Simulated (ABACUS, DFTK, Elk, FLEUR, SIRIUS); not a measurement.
## LiF: energy against volume and a worked fit

The structure is cubic, space group Fm-3m (No. 225). The conventional cell has a = 4.028 Å, b = 4.028 Å, c = 4.028 Å, α = 90.00°, β = 90.00°, γ = 90.00°. F (site symmetry m-3m) is surrounded by 6 Li at 2.01 Å. Li (site symmetry m-3m) has 6 F at 2.01 Å as nearest neighbours.

The cell was scaled at fixed shape and fractions and run with SIRIUS, PseudoDojo 0.4.1 PBEsol standard (scalar relativistic), cutoff 1152 eV; PBEsol, k mesh 11 × 11 × 11 on the cell of 2 atoms, fermi-dirac occupations of 0.05 eV, no spin polarisation, no spin-orbit coupling. Energies are those that the program minimises, any entropy of the smearing included.

```tsv
V (Å³/atom)	energy over the lowest row (meV/atom)
7.6790	3.332
7.8424	0.819
8.0058	0.000
8.1692	0.703
8.3326	?
8.4959	6.077
8.6593	10.486
```

**Question.** Fit the third-order Birch-Murnaghan form, give V0, B0 and B′, and predict the energy left open.

**Answer.** With y = (V0/V)^(2/3), E = E0 + (9 V0 B0/16) [(y - 1)³ B′ + (y - 1)² (6 - 4y)]. Least squares through the rows shown give V0 = 8.0091 Å³/atom, E0 = 0.000 meV, B0 = 72.95 GPa (1 eV/Å³ = 160.218 GPa) and B′ = 4.23, with a largest miss of 0.001 meV. At V = 8.3326 the form with these constants gives 2.776 meV; the run gave 2.775 meV an atom. Other set-ups at this level, from all their volumes (Å³/atom, GPa): ABACUS, PseudoDojo NC SR 0.4.1 PBEsol standard, plane waves: V0 8.009, B0 72.94; DFTK, PseudoDojo SR PBEsol 0.4.1 standard (PBEsol): V0 8.009, B0 72.98; Elk, all-electron APW+lo, large basis: V0 8.032, B0 72.47; FLEUR, all-electron, FLAPW: V0 8.017, B0 75.07.

Wall-clock times with 2 atoms in the input: PBEsol equation of state in Elk, 4.2 min on 2 threads. The hosts were shared with other jobs.
